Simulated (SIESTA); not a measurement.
Crystal: PdRh.

```
CELL_PARAMETERS angstrom
1.37921 0.79629 4.49525
-1.37921 0.79629 4.49525
0.00000 -1.59258 4.49525
ATOMIC_POSITIONS crystal
Pd 0.00000 0.00000 0.00000
Rh 0.50000 0.50000 0.50000
```

The cell comes from a database or a generator and needn't be the stable form of this composition.

Base run:

```yaml
Program: SIESTA 5.4.2
Functional: PBE
Potentials_or_basis: PseudoDojo 0.4 standard (PBE files)
Basis: DZP (energy shift 0.003 Ry; two zetas on semicore shells)
Grid_cutoff: 800 Ry
Energy_shift: 0.003 Ry
k_mesh: 11 × 11 × 11
Occupations: fermi-dirac, width 0.05 eV
Spin: no spin polarisation
```

Its results: band gap on the k mesh none (metal or under the smearing width); pressure 0.0 GPa.

Task: The run is repeated on the same cell with these changes: functional from PBE to PBEsol; potentials or basis from PseudoDojo 0.4 standard (PBE files) to PseudoDojo 0.4 standard (PBEsol files). What comes out?

Result: Band gap on the k mesh none (metal or under the smearing width); pressure -9.8 GPa.

Caveats: the basis of atomic orbitals isn't converged, which shifts pressures, moduli and gaps.

Wall-clock times with 2 atoms in the input: PBEsol band structure, 4.2 min on one thread of Intel Xeon Platinum 8488C (Sapphire Rapids); PBE single point, 6.3 min on one thread of AMD EPYC 7R43 (Zen 3). Launch command: `siesta < PdRh.fdf > PdRh.out 2>&1`. This isn't a like-for-like benchmark. The hosts were shared, so the times are rough.
